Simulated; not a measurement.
**Run times of several calculations on Ti₂O₃**

Cell: 20 atoms, space group P-31c, a = 5.151 Å, b = 5.151 Å, c = 9.477 Å, α = 90.00°, β = 90.00°, γ = 120.00°.

All runs are DFT with the program on 1 thread of Intel Xeon Platinum 8259CL CPU @ 2.50GHz (Skylake/Cascade Lake) (x86_64; 16 cores open to the job, memory cap 3.0 GiB, no GPU), a shared host.

Question: Rank the runs by wall time, shortest first.
A. single point, PBE, gradients read without the response of the cores, collinear spin, 420 eV, 6×6×3 k-points, smearing 0.02 eV
B. single point, PBE, gradients read without the response of the cores, collinear spin, 420 eV, 8×8×4 k-points, smearing 0.05 eV
C. single point, r2SCAN, gradients read without the response of the cores, collinear spin, 500 eV, 8×8×4 k-points, smearing 0.05 eV

Answer: A (2.2 min, 1 GiB), B (4.8 min, 1.4 GiB), C (12 min, 2.2 GiB).
